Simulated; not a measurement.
Here is a calculation.

input

```
crystal:
  lattice:
    - [0.0, 2.9689276942, 2.9689276942]
    - [2.9689276942, 0.0, 2.9689276942]
    - [2.9689276942, 2.9689276942, 0.0]
  atoms:
    - { symbol: Se, position: [0.75, 0.75, 0.75] }
    - { symbol: Mg, position: [0.0, 0.0, 0.0] }
hamiltonian:
  xc:
    exchange: hjs_pbesol
    correlation: pbesol
    exx: { coeff: 0.25, omega: 0.207 }
  pseudopotentials: { kind: paw }
kpoints:
  mp_grid: { grid: [4, 4, 4] }
scf:
  occupations: { method: fermi_dirac, width: 0.05 }
output:
  forces: true
  stress: true
  eigenvalues: true
  write_density: true
  write_potential: true
  elf: true
  volumetric_format: npy
relax:
  f_tol: 0.01
  max_steps: 40
  cell: { stress_tol: 0.05 }
```

(1) What does it give for the band gap on the k mesh?

(2) Estimate the space group after relaxing (to 0.05 Å).

(3) What does it give for the relaxed cell?

Results:

(1) 3.56 eV, direct.

(2) F-43m (No. 216).

(3) a = 4.186 Å, b = 4.186 Å, c = 4.186 Å, α = 60.00°, β = 60.00°, γ = 60.00°.

Caveat: the k mesh is coarse (spacing up to 0.46 Å⁻¹), so the values aren't converged, least of all with exact exchange; the plane-wave basis is chosen anew once the cell has moved, so the energies of steps on either side of that aren't comparable.

Cost: the HSEsol cell relaxation behind this (2 atoms in its input) took 19 s of wall time on one NVIDIA H100 GPU, with 2 threads of AMD EPYC 7R13 (Zen 3). The host was shared with other jobs. The program was a development build.
